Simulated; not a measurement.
## NbAs₂: enthalpy against pressure

NbAs₂, C2/m, a = 9.435 Å, b = 3.411 Å, c = 7.868 Å, β = 119.4°. The structure is a COD entry; whether it is the stable form wasn't checked. The program: PBE, PAW, 420 eV, Γ-centred 12×12×6 mesh on 6 atoms, Gaussian smearing 0.10 eV; no spin polarisation. Cell and atoms are relaxed at each pressure, and no other structure is tried, so the rows at high pressure may lie past a change of phase. y is the enthalpy over the state at zero pressure; there V0 = 18.380 Å³/atom. The pressures are the targets, met within 0.04 GPa.

| P (GPa) | y (eV/atom) |
| --- | --- |
| -3.0 | -0.3485 |
| 0.0 | 0.0000 |
| 3.0 | 0.3402 |
| 8.0 | 0.8910 |
| 15.0 | ? |
| 30.0 | 3.1381 |
| 60.0 | 5.8923 |

**Question.** Fit y = c1 P + c2 P² + c3 P³ to the other rows, say what c1 and c2 mean, and predict the missing value.

**Answer.** Least squares on the rows shown. y = 0.11449 P − 0.00038816 P² + 1.9453×10⁻⁶ P³. Since dH/dP = V, c1 is V0: 0.11449 eV/GPa × 160.2 = 18.341 Å³ against 18.380; c2 = −V0/(2B0) gives B0 = 147 GPa, where a Birch–Murnaghan fit to the volumes of the same runs (not shown) gives 124 GPa: a cubic over this range folds the higher terms into c2. At P = 15.0 the fit asked for gives 1.6366 eV/atom. The run gave 1.6339 eV/atom, so the fit is 0.0027 eV/atom too high, 0.043 % of the span of the series, against an rms of 0.0008 eV/atom on the fitted rows. With a term in P⁴ added, a fit to the same known rows predicts 1.6331 eV/atom, so most of the miss is curvature that the known rows already hold.

Time and hardware: 6 of the runs behind this (inputs of 6 atoms) took 2.7 to 3.9 min of wall time each (median 3.2 min), on one thread of Intel Xeon 6975P-C (Granite Rapids). Launch command: `dft run input.yaml --threads 1 --pin off --max-ram 2560MiB --backend cpu --events-out ev --progress --plain --runs-dir out`. The hosts were shared, so the times are rough. The program was a development build.
